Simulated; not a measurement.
## Be on a Ga site in GaN, calculated

Level of theory: PBEsol, collinear spin where a state has unpaired electrons to hold, scalar-relativistic; plane waves to 420 eV (PAW set soft_2), k-mesh 2×2×2 shifted by half a step.

The relaxed host crystal (Kohn–Sham gap 1.88 eV over the whole zone):

```yaml
crystal:
  lattice:
    - [3.18280, 0.00000, 0.00000]
    - [-1.59140, 2.75639, 0.00000]
    - [0.00000, 0.00000, 5.18520]
  atoms:
    - { symbol: Ga, position: [0.66667, 0.33333, 0.49917] }
    - { symbol: Ga, position: [0.33333, 0.66667, 0.99917] }
    - { symbol: N, position: [0.66667, 0.33333, 0.87583] }
    - { symbol: N, position: [0.33333, 0.66667, 0.37583] }
```

Supercell of 36 atoms, rows of the matrix [[2,1,-1],[-1,-2,-1],[-1,1,-1]] times the cell vectors; Be on a Ga site at (0.667, 0.333, 0.499) in fractions of the cell above. Atoms are relaxed at the host's cell; charged cells sit in a uniform background.

Distances from the Be atom (Å), by shell of the perfect crystal:

| shell | perfect crystal | charge 0 | charge -1 |
| --- | --- | --- | --- |
| 4 N | 1.95 | 1.83 (1.80 to 1.84) | 1.83 |
| 12 Ga | 3.18 | 3.13 (3.11 to 3.14) | 3.13 (3.12 to 3.14) |
| 1 N | 3.23 | 3.27 | 3.26 |

```csv
charge,moment of the cell (μB),moment on Be (μB),gap of the cell on the mesh (eV),carriers
0,0.00,0.00,0.00,in a band of the host or near its edge
-1,0.00,0.00,3.20,none in the bands
```

On this mesh the host's own supercell has a gap of 3.24 eV.

At charge 0 a carrier lies in a band of the host or at its edge (levels aligned by the semicore states), so it isn't shown to be bound to the defect (semilocal functionals spread carriers too far and can miss a bound one), and no level is taken from that state.

No formation energy is given, since the neutral cell holds a carrier in a band.

Relaxed cell at charge -1:

```
GaN Be_Ga charge -1
1.0
     4.7742    2.7564   -5.1852
     0.0000   -5.5128   -5.1852
    -4.7742    2.7564   -5.1852
Be Ga N
1 17 18
Direct
  0.0549 0.3883 0.0549
  0.0556 0.0609 0.3854
  0.3854 0.3890 0.7276
  0.7276 0.3890 0.3854
  0.3854 0.0609 0.0556
  0.0556 0.7187 0.7276
  0.3891 0.7224 0.3891
  0.7234 0.0568 0.7234
  0.7276 0.7187 0.0556
  0.7825 0.1158 0.1093
  0.7789 0.7781 0.4447
  0.1093 0.1158 0.7825
  0.4447 0.1123 0.4447
  0.1093 0.7718 0.1093
  0.7825 0.4426 0.7825
  0.1093 0.4426 0.4384
  0.4447 0.7781 0.7789
  0.4384 0.4426 0.1093
  0.9377 0.2711 0.9377
  0.9311 0.9292 0.2629
  0.2629 0.2645 0.5959
  0.5959 0.2645 0.2629
  0.2629 0.9292 0.9311
  0.9311 0.5962 0.5959
  0.2644 0.5977 0.2644
  0.5974 0.9308 0.5974
  0.5959 0.5962 0.9311
  0.9894 0.3227 0.3029
  0.9870 0.9861 0.6528
  0.3029 0.3227 0.9894
  0.6528 0.3204 0.6528
  0.3197 0.9859 0.3197
  0.9894 0.6362 0.9894
  0.3197 0.6531 0.6525
  0.6528 0.9861 0.9870
  0.6525 0.6531 0.3197
```

Caveats: at charge 0: bands were filled unevenly over the k points at some point of the run, net starting moment lost, the odd electron ends without a moment, so a state with one unpaired electron may lie lower; semilocal functionals make gaps too small, which shifts levels too; small supercell, so energies and levels can be off by tenths of an eV; the atoms kept the symmetry of the start, so a distorted state could lie lower.

Time and hardware: 6 of the runs behind this needed 1.7 to 46 s of wall time each (median 9.5 s), on 8 threads of Arm Neoverse V1. Of these: PBEsol cell relaxation (4 atoms), 3.4 s; PBEsol single point (36 atoms), 5.3 s; PBEsol phonon run, 17 s; PBEsol relaxation (2 runs, 36 atoms), 14 to 46 s each. Launch command: `dft run input.yaml --threads 8 --pin off --max-ram 16384MiB --backend cpu --events-out ev --progress --plain --runs-dir out`. Each time covers all that its run computed. The machines were shared with other jobs. The program was a development build.
